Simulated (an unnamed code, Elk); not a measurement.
# Convergence of ScAg

```yaml
crystal:
  lattice:
    - [3.41200, 0.00000, 0.00000]
    - [0.00000, 3.41200, 0.00000]
    - [0.00000, 0.00000, 3.41200]
  atoms:
    - { symbol: Sc, position: [0.50000, 0.50000, 0.50000] }
    - { symbol: Ag, position: [0.00000, 0.00000, 0.00000] }
```

Atom numbers follow the list: Sc1, Ag2.

The cell is COD entry 1509537, as deposited and not checked against the literature; nothing was relaxed.

Sphere radii of the base run: Sc 2.40, Ag 2.60 bohr.

Level of theory: DFT, PBE, all-electron APW+lo, Dirac cores, scalar-relativistic bands (Elk 11.2.3 with local patches).

Numerical set-up: a Γ-centred 10×10×10 k mesh, Fermi–Dirac smearing of 0.0544 eV, R·Kmax = 8 on the mean sphere radius, lmax = 10, no spin polarisation; the unnamed code's LAPW agrees with Elk's plain run of this crystal in finding no gap (where the two part, Elk's levels and gaps are left out). One setting is then changed at a time.

```
   lmaxo  free energy less the base's (meV/atom)  Sc1 1s below the Fermi level (eV)  charge in the sphere of Sc1 (e)  loops  basis size at Γ
7 (base)                                     0.0                            4391.62                           19.052     19              183
       3                                       ?                            4391.64                           19.046     19              183
       4                                       ?                            4391.62                           19.051     19              183
       5                                     0.3                            4391.62                           19.051     19              183
       9                                     0.0                            4391.62                           19.052     19              183
```

Q: What belongs in the row "3", column "free energy less the base's (meV/atom)"?

A: 5.5.

Q: Fill in "free energy less the base's (meV/atom)" for the row "4".

A: -0.4.

Wall time of the runs with 2 atoms in the input: unnamed code, 29 s. They ran on one thread of Arm Neoverse V1 (where recorded). Some hosts were shared with other jobs. The unnamed code was a development build.
